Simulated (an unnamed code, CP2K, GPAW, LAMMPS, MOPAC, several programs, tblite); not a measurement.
# What cheap methods get right for CdSe (Cadmoselite)

CdSe (Cadmoselite) is computed with 13 methods, from the cheapest up to r2SCAN.

The COD entry's cell or inner coordinates are ideal or old and differ from later refinements, so a difference from it is no clean test against experiment.

Computed with LAMMPS, MOPAC, tblite, CP2K, GPAW, the unnamed code (versions at each run) (no spin polarisation, static lattice; gaps from single points on the cell relaxed beforehand with r²SCAN, unless a step's input says otherwise).

1 further run of the same task is left out (set aside as unsound or not needed).

### Step 1. The starting structure

Symmetry: P6_3mc, No. 186, hexagonal system. The conventional cell has a = 4.341 Å, b = 4.341 Å, c = 7.077 Å, α = 90.00°, β = 90.00°, γ = 120.00°. Cd (site symmetry 3m) has 4 Se at 2.66 Å as nearest neighbours. Se (site symmetry 3m) has 4 Cd at 2.66 Å as nearest neighbours.

Structure file:

```
Cd Se
1.0
     4.34072    0.00000    0.00000
    -2.17036    3.75917    0.00000
     0.00000    0.00000    7.07666
Cd Se
2 2
Direct
  0.33333 0.66667 0.00452
  0.66667 0.33333 0.50452
  0.33333 0.66667 0.38048
  0.66667 0.33333 0.88048
```

**Question.** The methods are CdTeSe.bop.table, CdTeZnSeHgS0.sw, PM6, PM7, GFN1-xTB (tblite), GFN2-xTB (tblite), PBE/DZVP, PBE/single-zeta, PBE/SZV, coarse PBE, GLLB-SC, PBE, r2SCAN. What gap does r2SCAN give on this cell, and which other methods (full PBE left aside) come nearest to r2SCAN and farthest in gap, volume and bulk modulus?

```
                                               quantity                                     value
                                                 r2SCAN     gap 1.11 eV, 28.87 Å³/atom, B₀ 51 GPa
         gap: nearest and farthest of the other methods        PBE/SZV (-0.26 eV), PM7 (+3.27 eV)
      volume: nearest and farthest of the other methods  GFN1-xTB (tblite) (+3.5 %), PM7 (+8.9 %)
bulk modulus: nearest and farthest of the other methods       CdTeZnSeHgS0.sw (+4 %), PM7 (+88 %)
```

What this shows: For the gap, of the 9 methods compared (full PBE left aside), PBE/SZV comes nearest to r2SCAN and PM7 is farthest. For the volume, of the 6 methods compared (full PBE left aside), GFN1-xTB (tblite) comes nearest to r2SCAN and PM7 is farthest. For the bulk modulus, of the 6 methods compared (full PBE left aside), CdTeZnSeHgS0.sw comes nearest to r2SCAN and PM7 is farthest. Classical potentials are fitted to lattice constants of common crystals, so a close volume there is built in, not predicted. A minimal basis or a coarse cutoff and mesh shifts results by its own error, so closeness to r2SCAN can be chance. Cluster runs see only the k-points that fold onto the zone centre, so their gaps can miss the band edges. GLLB-SC is compared with its derivative discontinuity added. No volume is given for CdTeSe.bop.table, PM6, PBE/single-zeta, coarse PBE, which can hide a larger miss. GFN1-xTB (tblite) disagrees with r2SCAN even on whether there is a gap. r2SCAN is a yardstick, not the truth: it usually gives gaps below the measured ones. A measured gap of CdSe is 1.74 eV (an exciton energy, a little under the gap; 300 K; “Alloy Disordering Effects on the Thermal Conductivity and Energy Gap Temperature Dependence of Cd1−xZnxSe Ternary Crystals Grown by the Bridgman Method”, 2023, pmc:10253836); the calculated 1.11 eV misses it by -0.63 eV. That value is r2SCAN's. Of all methods here GLLB-SC lies nearest to the measured gap (1.46 eV).
